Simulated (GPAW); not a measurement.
Set up this calculation in GPAW 26.7.0, as an ASE script.

| Item | Value |
| --- | --- |
| Task | relaxation of cell and atoms |
| Functional | PBEsol |
| Dispersion | D3 |
| Potentials or basis | PAW data sets generated in the run's folder for this functional |
| Cutoff | 800 eV |
| Basis | pw |
| k mesh | 7 × 7 × 4 |
| Occupations | fermi-dirac, width 0.05 eV |
| Spin | no spin polarisation |
| Maxiter | 150 |
| Optimizer | BFGS |
| Fmax | 0.01 eV/Å |
| Max steps | 60 |

SiC (Moissanite):

```xyz
4
Lattice="3.0760 0.0000 0.0000 -1.5380 2.6639 0.0000 0.0000 0.0000 5.0480" Properties=species:S:1:pos:R:3 pbc="T T T"
Si    1.5380    0.8880    2.5240
Si    0.0000    1.7759    0.0000
C     1.5380    0.8880    4.4675
C     0.0000    1.7759    1.9435
```

One way to write it, as run:

run.py

```python
from ase.calculators.mixing import SumCalculator
from ase.filters import FrechetCellFilter
from ase.io import write
from ase.optimize import BFGS
from ase.spacegroup import crystal
from dftd3.ase import DFTD3
from gpaw import GPAW, PW, setup_paths

setup_paths.insert(0, '.')

# Si 2b
# C 2b
atoms = crystal(['Si', 'C'],
                basis=[[0.6666666667, 0.3333333333, 0.5],
                       [0.6666666667, 0.3333333333, 0.885]],
                spacegroup=186, setting=1,  # P6_3mc
                cellpar=[3.076, 3.076, 5.048, 90.0, 90.0, 120.0],
                primitive_cell=True)

calc = GPAW(mode=PW(800),
            xc='PBEsol',
            kpts={'size': (7, 7, 4), 'gamma': True},
            occupations={'name': 'fermi-dirac', 'width': 0.05},
            nbands=18,
            convergence={'density': 1e-05, 'energy': 1e-05},
            maxiter=150,
            txt='gpaw.txt')
atoms.calc = SumCalculator([calc, DFTD3(method='pbesol', damping='d3zero')])
opt = BFGS(FrechetCellFilter(atoms), trajectory='relax.traj', logfile='-')
done = opt.run(fmax=0.01, steps=60)
calc.write('gs.gpw')
write('result.traj', atoms)
print('Converged:', done)
print('Cell:', atoms.cell.cellpar().round(4))
print('Volume:', round(atoms.get_volume(), 4))
print(atoms.get_scaled_positions().round(5))
```

Potentials or basis: PAW data sets generated in the run's folder for this functional, pw.

Command:

```sh
$ gpaw-setup -f PBEsol C Si
$ OMP_NUM_THREADS=1 python run.py
```

Results of the run:

| Quantity | Value |
| --- | --- |
| Relaxed volume | 10.32 Å³/atom |
| Relaxed cell | a = 3.075 Å, b = 3.075 Å, c = 5.042 Å, α = 90.00°, β = 90.00°, γ = 120.00° |
| Space group after relaxing (to 0.05 Å) | P6_3mc (No. 186) |
| Energy gained by relaxing | 9.0 meV/atom |
| Ionic steps | 6 |
| Pressure after relaxing | 0.0 GPa |
| Largest force after relaxing | 0.007 eV/Å |
| Band gap on the k mesh | 2.43 eV, indirect (least direct gap 3.91 eV) |
| Dispersion energy per atom | -0.114 eV |

Caveat: the real-space grid changes only in steps as the cell moves; an odd mesh through Γ misses points on the zone boundary, where band edges often lie.

It took 100 s on 1 thread of Arm Neoverse V1, with other jobs on the host, peak memory 0.24 GiB.
